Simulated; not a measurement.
AgCl: gradients before and after relaxing the atoms

Start: a structure deposited in the COD (listed for 8.6 GPa).

```xyz
4
Lattice="3.5300 0.0000 0.0000 0.0000 4.0110 0.0000 -0.9726 0.0000 5.1520" Properties=species:S:1:pos:R:3 pbc="T T T"
Ag    0.3500    1.0028    1.0819
Ag    2.2075    3.0083    4.0701
Cl    0.4016    1.0028    3.6322
Cl    2.1559    3.0083    1.5198
```

Atoms are numbered from 1 in the order listed; like atoms form one site, named after its first atom.

Level of theory: DFT, PBE, plane waves and PAW, scalar-relativistic, 420 eV cutoff, Γ-centred 10×8×7 k-points, Fermi–Dirac smearing 0.01 eV.

The largest force at the start is 0.88 eV/Å. Relaxing the ions at fixed cell moves them by 0.129 Å at most (atom 3, Cl) and 0.108 Å rms. End positions:

```
CELL_PARAMETERS angstrom
3.53000 0.00000 0.00000
0.00000 4.01100 0.00000
-0.97255 0.00000 5.15201
ATOMIC_POSITIONS crystal
Ag 0.13515 0.25000 0.20186
Ag 0.86485 0.75000 0.79814
Cl 0.33349 0.25000 0.72616
Cl 0.66651 0.75000 0.27384
```

```json
{"site": "Ag", "atom": "1", "moved (Å)": "0.081", "first shell before": "6 Cl at 2.55–2.80 Å; also 2 Ag at 3.03 Å", "first shell after": "6 Cl at 2.67–2.72 Å; also 2 Ag at 2.94 Å", "V_zz before (10²¹ V/m²)": "2.07", "η before": "0.08"}
{"site": "Cl", "atom": "3", "moved (Å)": "0.129", "first shell before": "6 Ag at 2.55–2.80 Å", "first shell after": "6 Ag at 2.67–2.72 Å", "V_zz before (10²¹ V/m²)": "-4.19", "η before": "0.54"}
```

(1) What are V_zz and η after the relaxation?

Results:

(1) 

```csv
site,atom,V_zz after,η after,change of V_zz
Ag,1,2.33,0.25,+0.26
Cl,3,-3.91,0.14,+0.28
```

The largest change of V_zz is on Cl, from -4.19 to -3.91. In per cent, |V_zz| changes by +13 on Ag, -7 on Cl (all sites that start above 0.5). Where |V_zz| stays above 0.1, η moves most on Cl, from 0.54 to 0.14.

At this cell the PBE pressure is 10 GPa, so with PBE the cell would grow if it were relaxed. Without spin–orbit coupling (the program notes it for Ag) the gradients can shift by some per cent, and by up to a factor of two, as the program warns.

Of two timed runs behind this (inputs of 4 atoms), the shorter needed 18 s of wall time and the longer 66 s, on one thread of Arm Neoverse V2. Launch command: `dft run input.yaml --threads 1 --pin off --max-ram 3072MiB --backend cpu --events-out ev --progress --plain --runs-dir out`. The hosts were shared with other jobs. The program was a development build.
